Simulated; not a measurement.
Runs of the program on ZnS (Wurtzite-2H). Symmetry: P6_3mc, No. 186, hexagonal system. Conventional cell: a = 3.811 Å, b = 3.811 Å, c = 6.234 Å, α = 90.00°, β = 90.00°, γ = 120.00°. Zn (site symmetry 3m) has 4 S at 2.31 to 2.40 Å as nearest neighbours. S (site symmetry 3m) has 4 Zn at 2.31 to 2.40 Å as nearest neighbours.

```tsv
task	level	cell	k mesh	cutoff (eV)	smearing	points for each segment of the path	mesh quality	gap on the mesh (eV)	pressure (GPa)	V0 of scaled cells (Å³/atom)	relaxed volume (Å³/atom)	B0 (GPa)	largest force (eV/Å)
band structure	PBEsol	as given	8 × 8 × 5	420	fermi-dirac 0.05 eV	14	not flagged	2.11	-1.3	-	-	-	0.31
equation of state	RPBE+D4	as given	8 × 8 × 5	420	fermi-dirac 0.05 eV	-	not flagged	-	-	(b)	-	74	-
equation of state	PBE	as given	8 × 8 × 5	420	fermi-dirac 0.05 eV	-	not flagged	-	-	20.23	-	69	-
relaxation of cell and atoms	PBE+D3(BJ)	relaxed	8 × 8 × 5	420	fermi-dirac 0.05 eV	-	not flagged	2.24	0.0	-	19.43	-	-
band structure	r2SCANh	as given	4 × 4 × 3	500	fermi-dirac 0.05 eV	4	coarse	3.48	-	-	-	-	0.33
relaxation of cell and atoms	PBEsol+D4	relaxed	8 × 8 × 5	420	fermi-dirac 0.05 eV	-	not flagged	2.23	0.0	-	(a)	-	-
band structure	r2SCAN	as given	8 × 8 × 5	500	fermi-dirac 0.05 eV	14	not flagged	2.82	0.1	-	-	-	0.32
relaxation of cell and atoms	LDA	relaxed	8 × 8 × 5	420	fermi-dirac 0.05 eV	-	not flagged	2.19	0.0	-	(c)	-	-
single point	PBE	as given	8 × 8 × 5	420	gaussian 0.1 eV	-	not flagged	2.25	(d)	-	-	-	0.32
band structure	BLYP	as given	8 × 8 × 5	420	fermi-dirac 0.05 eV	14	not flagged	2.23	6.2	-	-	-	0.34
band structure	LDA	as given	8 × 8 × 5	420	fermi-dirac 0.05 eV	14	not flagged	1.99	-3.9	-	-	-	0.29
relaxation of cell and atoms	exchange-only PBE	relaxed	8 × 8 × 5	420	fermi-dirac 0.05 eV	-	not flagged	1.39	0.0	-	23.62	-	-
```

Alike in all rows: potentials or basis built-in PAW; no spin polarisation.

Estimate the missing entries.

(a) 18.88; (b) 19.34; (c) 18.59; (d) 2.3.

Caveats: some runs use coarse meshes; the PAW data sets come from PBE, with cores solved anew for the run's functional, which leaves a small shift of forces and pressure (some runs); the plane-wave basis is chosen anew once the cell has moved, so the energies of steps on either side of that aren't comparable (some runs); the potentials were made for another functional, which shifts forces and pressure (some runs); the cell was scaled at fixed shape and fractional positions, which overstates the stiffness of a crystal with free parameters, most of all of layers and chains (some runs); odd divisions of the mesh miss points on the zone boundary, where band edges often lie, so the gap on the mesh can be too wide (some runs); the volume moved by over 15 % (some runs); the volume moved by +20 % from the deposited cell, more than functionals usually miss (some runs).

A k mesh can miss the band edges.

Not every run made on this cell is shown here.

Cost: 12 timed runs behind this (inputs of 4 atoms) took 6.4 s to 11 min of wall time each (median 23 s), on 2 threads of various AMD EPYC, Arm Neoverse and Intel Xeon processors. Among them: PBE single point, 6.4 s; PBEsol band structure, 15 s; RPBE+D4 equation of state, 22 s; LDA cell relaxation, 23 s; r2SCAN band structure, 29 s; r2SCANh band structure, 11 min. Launch command of the longest: `dft run input.yaml --threads 2 --pin off --max-ram 5632MiB --backend cpu --events-out ev --progress --plain --runs-dir out`. The times give a sense of scale, and aren't a controlled comparison. The hosts were shared with other jobs. The program was a development build.
